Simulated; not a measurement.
## NaVCdO₄: a ladder of calculations

Cell of run 1: a Materials Project structure (computed, not necessarily an observed phase).

Space group Cmcm (No. 63); a = 6.2166, b = 9.5151, c = 6.8748 Å.

```
site  Wyckoff  site symmetry       x       y       z
  Na       4b          2/m..  0.5000  0.0000  0.5000
   V       4c            m2m  0.5000  0.6398  0.2500
  Cd       4c            m2m  0.5000  0.3246  0.2500
  O7       8g            ..m  0.7760  0.9707  0.7500
  O9       8f            m..  0.5000  0.2513  0.9557
```

One atom of each set is listed; the run and its k-mesh use a cell of 14 atoms with edges of 5.68, 5.68, 6.87 Å.

All runs are DFT with the program (plane waves and PAW, scalar-relativistic unless spin–orbit coupling is named, Γ-centred meshes, Fermi–Dirac smearing where given) in this cell.

Run 1: PBE, atoms as given; 420 eV, 4×4×3 k-points, smearing 0.02 eV.
Run 2: r2SCAN, atoms as given; 500 eV, 4×4×3 k-points, smearing 0.02 eV.
Run 3: PBE with spin–orbit coupling, atoms as given; 420 eV, 4×4×3 k-points, smearing 0.02 eV.

```tsv
run	Cd V_zz (η)	O7 V_zz (η)	O9 V_zz (η)
1	-13.92 (0.68)	-2.49 (0.57)	5.02 (0.56)
2	?	?	?
3	-13.80 (0.68)	-2.50 (0.57)	5.03 (0.56)
```

V_zz in 10²¹ V/m²; 3 of the 5 sets of like atoms are followed.

(1) Estimate the row of run 2.

Answers

(1) Cd: -15.75 (0.65); O7: -2.55 (0.31); O9: 4.78 (0.61). It lies nearest to run 1, from whose tensors on these sites it differs by 1.82 at most (largest principal value of the difference, on Cd). Taken one at a time, the functional (r2SCAN with its higher cutoff) moves the tensors on these sites by up to 1.82 (largest principal value of the change, on Cd), spin–orbit coupling by 0.13 (Cd).

In runs 1, 2, 3 the atoms aren't at the calculated equilibrium (largest force 0.75, 1.1, 0.75 eV/Å). The cell isn't the equilibrium one in run 2 (calculated pressure -7 GPa), and the entry's cell may itself be off.

Cost: 3 timed runs behind this (inputs of 14 atoms) took 14 s to 2.2 min of wall time each, on one thread of AMD EPYC 7R13 (Zen 3). Launch command: `dft run input.yaml --threads 1 --pin off --max-ram 2560MiB --backend cpu --events-out ev --progress --plain --runs-dir out`. The hosts were shared with other jobs. The program was a development build.
